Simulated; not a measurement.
# IrOsRu under changes of volume

One of the cells (14.329 Å³/atom); the others are scaled copies at fixed shape and fractional positions:

```
CELL_PARAMETERS angstrom
2.72726 0.00000 0.00000
-1.36363 2.36187 0.00000
0.00000 0.00000 6.67351
ATOMIC_POSITIONS crystal
Ir 0.00000 0.00000 0.00077
Os 0.66667 0.33333 0.33812
Ru 0.33333 0.66667 0.66111
```

The cell comes from a database or a generator and needn't be the stable form of this composition.

* Program: an electronic-structure code
* Functional: PBE
* Potentials or basis: built-in PAW
* Cutoff: 420 eV (not typed: the program's choice for these potentials)
* k mesh: 11 × 11 × 4
* Occupations: fermi-dirac, width 0.05 eV
* Spin: no spin polarisation

| volume (Å³/atom) | energy over the lowest point (meV/atom) | pressure (GPa) | largest force (eV/Å) |
| --- | --- | --- | --- |
| 13.469 | 45.48 | 21.4 | 0.181 |
| 13.756 | 15.62 | 12.3 | 0.127 |
| 14.042 | 1.03 | 4.3 | 0.077 |
| 14.329 | 0.00 | -2.9 | 0.096 |
| 14.616 | ? | ? | ? |
| 14.902 | 32.70 | -14.8 | 0.189 |
| 15.189 | 63.84 | -19.8 | 0.245 |

Question: What does the run at 14.616 Å³/atom give?

Answer: Energy over the lowest point 11.01 meV/atom; pressure -9.2 GPa; largest force 0.129 eV/Å.

Worked out: A Birch-Murnaghan fit of order 3 (a polynomial in V^(-2/3)) to the other rows has its minimum at 14.21 Å³/atom with B0 = V·E''(V) = 350 GPa and B' = 4.9 at fixed shape and positions, which overstates the stiffness. It gives 11.05 meV/atom at 14.616 Å³/atom, against the run's 11.01, and -dE/dV = -9.3 GPa, against -9.2.

Energies are extrapolated to zero smearing.

Timing: 7 timed runs behind this (PBE single point; inputs of 3 atoms) took 2.3 to 3.4 s of wall time each (median 2.5 s), on 2 threads of Arm Neoverse V2. Launch command: `dft run input.yaml --threads 2 --pin off --max-ram 5120MiB --backend cpu --events-out ev --progress --plain --runs-dir out`. The hosts were shared, so the times are rough. The program was a development build.
